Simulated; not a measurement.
Starting structure, Pt put at a bridge In-In site (InAs, F-43m (No. 216), (1 0 0) face):

```yaml
crystal:
  lattice:
    - [4.30449, 0.00000, 0.00000]
    - [0.00000, 4.30449, 0.00000]
    - [0.00000, 0.00000, 26.60933]
  atoms:
    - { symbol: As, position: [0.00000, 0.50000, 0.31944] }
    - { symbol: In, position: [0.50000, 0.50000, 0.37663] }
    - { symbol: As, position: [0.50000, 0.00000, 0.43382] }
    - { symbol: In, position: [0.00000, 0.00000, 0.48944] }
    - { symbol: As, position: [0.00000, 0.50000, 0.54821] }
    - { symbol: In, position: [0.50000, 0.50000, 0.60748] }
    - { symbol: Pt, position: [0.50000, 0.00000, 0.67362] }
```

Theory: DFT PBEsol, scalar-relativistic, plane waves, PAW. Plane waves to 420 eV, a k mesh through Γ of 7×7×1 on the computed 7-atom cell and Gaussian smearing (0.10 eV); no spin polarisation. The cell repeats along c with a dipole correction in the vacuum.

Atoms 1, 2, 3 (counted from 1) are held. The cell is fixed. Force threshold 0.03 eV/Å.

**Question.** Where does it end?

**Answer.** The energy falls by 0.256 eV in 5 steps, to:

```yaml
crystal:
  lattice:
    - [4.30449, 0.00000, 0.00000]
    - [0.00000, 4.30449, 0.00000]
    - [0.00000, 0.00000, 26.60933]
  atoms:
    - { symbol: As, position: [0.00000, 0.50000, 0.31944] }
    - { symbol: In, position: [0.50000, 0.50000, 0.37663] }
    - { symbol: As, position: [0.50000, 0.00000, 0.43382] }
    - { symbol: In, position: [0.00000, 0.00000, 0.49135] }
    - { symbol: As, position: [0.00000, 0.50000, 0.54734] }
    - { symbol: In, position: [0.50000, 0.50000, 0.60643] }
    - { symbol: Pt, position: [0.50000, 0.00000, 0.66143] }
```

The end is the local minimum or symmetric point that this start leads to. The slab is only 7.6 Å thick, so the energy isn't converged with thickness.

Spin–orbit coupling is left out, which can shift energies with elements as heavy as these.

Cost: 1 run of about 2 core-minutes, on Intel Xeon 6975P-C (Granite Rapids) (shared hosts).